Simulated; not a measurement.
MoW under changes of volume

One of the cells (15.831 Å³/atom); the others are scaled copies at fixed shape and fractional positions:

```xyz
2
Lattice="1.5793 -2.2343 0.0000 1.5793 2.2343 0.0000 0.0000 0.0000 4.4866" Properties=species:S:1:pos:R:3 pbc="T T T"
W     1.5793    0.0000    2.2433
Mo    0.0000    0.0000    0.0000
```

The cell comes from a database or a generator and needn't be the stable form of this composition.

```yaml
Program: an electronic-structure code
Functional: HSE06
Potentials_or_basis: built-in PAW
Cutoff: "420 eV (not typed: the program's choice for these potentials)"
k_mesh: 6 × 6 × 4
Occupations: fermi-dirac, width 0.05 eV
Spin: no spin polarisation
```

```csv
volume (Å³/atom),energy over the lowest point (meV/atom),pressure (GPa)
14.881,31.98,15.6
15.198,8.77,8.0
15.515,0.00,1.1
15.831,4.20,-5.1
16.148,20.03,-10.7
16.465,46.20,-15.6
16.781,?,?
```

Question: What does the run at 16.781 Å³/atom give?

Answer: Energy over the lowest point 81.62 meV/atom; pressure -20.1 GPa.

Worked out: A Birch-Murnaghan fit of order 3 (a polynomial in V^(-2/3)) to the other rows has its minimum at 15.56 Å³/atom with B0 = V·E''(V) = 316 GPa and B' = 4.5 at fixed shape and positions, which overstates the stiffness. It gives 81.58 meV/atom at 16.781 Å³/atom, against the run's 81.62, and -dE/dV = -20.1 GPa, against -20.1.

Energies are extrapolated to zero smearing.

Caveats: all runs use coarse meshes; the PAW data sets come from PBE, with cores solved anew for the run's functional, which leaves a small shift of forces and pressure; the thresholds are loose for stress.

Cost: 7 timed runs behind this (HSE06 single point; inputs of 2 atoms) needed 15 to 22 s of wall time each (median 18 s), on one NVIDIA H100 GPU, with 2 threads of AMD EPYC 7R13 (Zen 3). The hosts were shared with other jobs. The program was a development build.
